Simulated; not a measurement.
# P2W (C2/m): electronic heat capacity and spin susceptibility from the density of states

Method: DFT PBEsol, scalar-relativistic, plane waves, PAW.

Settings: cutoff 420 eV, Γ-centred mesh 12×12×6 on the computed 6-atom cell, Gaussian smearing of 0.10 eV; no spin polarisation.

Relaxed cell: C2/m, a = 8.456 Å, b = 3.147 Å, c = 7.450 Å, α = 90.00°, β = 119.23°, γ = 90.00°, 6 atoms in the primitive cell. Whether it is the stable form of this composition wasn't checked.

The density of states at the Fermi level is 1.376 states/eV in the cell of 6 atoms (2 formula units; both spins, tetrahedra on a 18×18×9 mesh). Averaged over bins of 0.1 eV the density runs from 1.3 to 2.6 states/eV within 0.2 eV of the Fermi level, so the figure hangs on the exact place of that level.

What Sommerfeld coefficient and Pauli susceptibility does this give?

Per formula unit N(E_F) = 0.688 states/eV. γ = (π²/3) k_B² N(E_F) N_A = 2.357 mJ/(mol K²) per state/eV, so γ = 1.6 mJ/(mol K²), a mole of formula units. χ_P = μ_B² N(E_F) N_A = 3.23×10⁻⁵ emu/mol per state/eV gives 2.2×10⁻⁵ emu/mol. This is the bare band result: a measured γ of the same phase is as a rule larger by a factor 1 + λ from phonons and spin fluctuations, the spin part of χ is larger by the Stoner factor, and a measured χ also holds orbital and core terms. N(E_F) at one energy is sensitive to the mesh where the density of states has sharp peaks.

Spin-orbit coupling is left out, which matters for the bands of heavy elements.

A run of the PBEsol single point behind this (6 atoms in its input) took 4 min (wall time) on one thread of Arm Neoverse V1, with a peak memory of 1.5 GiB. Launch command: `dft run input.yaml --threads 1 --pin off --max-ram 2560MiB --backend cpu --events-out ev --progress --plain --runs-dir out`. The host was shared, so the time is rough. The program was a development build.
